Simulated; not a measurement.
**NaTiO2 under changes of volume**

One of the cells (10.613 Å³/atom); the others are scaled copies at fixed shape and fractional positions:

```xyz
4
Lattice="1.5066 0.8698 5.3990 -1.5066 0.8698 5.3990 0.0000 -1.7397 5.3990" Properties=species:S:1:pos:R:3 pbc="T T T"
Ti    0.0000    0.0000    8.0986
Na    0.0000    0.0000    0.0000
O     0.0000    0.0000    3.8257
O     0.0000    0.0000   12.3714
```

The cell comes from a database or a generator and needn't be the stable form of this composition.

* Program: an electronic-structure code
* Functional: LDA
* Potentials or basis: all-electron LAPW, scalar-relativistic
* Cutoff: 338 eV (chosen from the basis error)
* Basis error allowed: 0.002 eV/atom
* k mesh: 10 × 10 × 10
* Occupations: fermi-dirac, width 0.05 eV
* Spin: no spin polarisation

```tsv
volume (Å³/atom)	energy over the lowest point (meV/atom)	pressure (GPa)	largest force (eV/Å)
9.976	0.00	0.7	0.413
10.188	1.69	-3.1	0.193
10.401	?	?	?
10.613	18.98	-9.6	0.199
10.825	33.60	-12.3	0.373
11.038	51.64	-14.8	0.534
11.250	72.73	-16.9	0.682
```

Question: What does the run at 10.401 Å³/atom give?

Answer: Energy over the lowest point 8.19 meV/atom; pressure -6.5 GPa; largest force 0.011 eV/Å.

Worked out: A Birch-Murnaghan fit of order 3 (a polynomial in V^(-2/3)) to the other rows has its minimum at 10.01 Å³/atom with B0 = V·E''(V) = 187 GPa and B' = 4.3 at fixed shape and positions, which overstates the stiffness. It gives 8.21 meV/atom at 10.401 Å³/atom, against the run's 8.19, and -dE/dV = -6.6 GPa, against -6.5.

Energies are extrapolated to zero smearing.

Caveats: an odd number of electrons without spin polarisation forces a metal; a magnetic or distorted state may lie lower.

The runs don't all hold the same shells in valence.

Run times: 7 timed runs behind this (LDA single point; inputs of 4 atoms) took 32 to 33 s of wall time each (median 32 s), on 2 threads of Arm Neoverse V1. Launch command: `dft run input.yaml --threads 2 --pin off --max-ram 6144MiB --backend cpu --events-out ev --progress --plain --runs-dir out`. The hosts were shared with other jobs. The program was a development build.
